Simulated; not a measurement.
Quadrupolar parameters in Ba4Zr3S10

The cell is a computed structure from the Materials Project (it need not be an observed phase).

Space group I4/mmm (No. 139); a = 5.0489, c = 35.9262 Å.

| site | Wyckoff | site symmetry | x | y | z |
| --- | --- | --- | --- | --- | --- |
| Ba1 | 4e | 4mm | 0.0000 | 0.0000 | 0.4326 |
| Ba3 | 4e | 4mm | 0.0000 | 0.0000 | 0.3003 |
| Zr5 | 2a | 4/mmm | 0.0000 | 0.0000 | 0.0000 |
| Zr6 | 4e | 4mm | 0.0000 | 0.0000 | 0.8568 |
| S8 | 8g | 2mm. | 0.5000 | 0.0000 | 0.3606 |
| S12 | 4c | mmm. | 0.0000 | 0.5000 | 0.0000 |
| S14 | 4e | 4mm | 0.0000 | 0.0000 | 0.2131 |
| S15 | 4e | 4mm | 0.0000 | 0.0000 | 0.9295 |

One atom of each set is listed; the run and its k-mesh use a cell of 17 atoms with edges of 18.31, 18.31, 18.31 Å.

Level of theory: DFT, r2SCAN, plane waves and PAW, scalar-relativistic, 500 eV cutoff, Γ-centred 8×8×8 k-points, Fermi–Dirac smearing 0.02 eV.

Conventions: |V_zz| ≥ |V_yy| ≥ |V_xx|, η = (V_xx − V_yy)/V_zz, C_Q = eQV_zz/h.

¹³⁷Ba: I = 3/2, Q = 236.0 mb; ⁹¹Zr: I = 5/2, Q = -176.0 mb; ³³S: I = 3/2, Q = -69.40 mb. Q values from Pyykkö, Mol. Phys. 116, 1328 (2018).

```
site  atoms                                      first shell  V_zz (10²¹ V/m²)     η  C_Q (MHz)
 Ba1      2                              12 S at 3.50–3.62 Å              1.37  0.00       7.83
 Ba3      2                               9 S at 3.13–3.60 Å             -5.36  0.00      -30.6
 Zr5      1                               6 S at 2.52–2.53 Å             -0.98  0.00       4.16
 Zr6      2                               6 S at 2.51–2.61 Å             -1.51  0.00       6.42
  S8      4  2 Zr at 2.53 Å, angle 174°; also 2 Ba at 3.33 Å             -1.41  0.78       2.36
 S12      2                       2 Zr at 2.52 Å, angle 180°             -1.14  0.54       1.92
 S14      2              1 Zr at 2.51 Å; also 1 Ba at 3.13 Å             -1.39  0.00       2.33
 S15      2                  2 Zr at 2.53–2.61 Å, angle 180°              1.40  0.00      -2.35
```

An axis of threefold or higher order runs through Ba1, Ba3, Zr5, Zr6, S14 and S15, so V_zz lies along it and η is zero.

Without spin–orbit coupling (the program notes it for Ba and Zr) the gradients can shift by some per cent, and by up to a factor of two, as the program warns. With a gap of 0.8 eV on this mesh, small gradients can still move by 0.1 × 10²¹ V/m² or more as the k-mesh gets denser.

Time and hardware: the run behind this (17 atoms in its input) needed 3 min of wall time on one thread of Intel Xeon Gold 6455B (Sapphire Rapids). Launch command: `dft run input.yaml --threads 1 --pin off --max-ram 3072MiB --backend cpu --events-out ev --progress --plain --runs-dir out`. The host was shared, and the program was a development build.
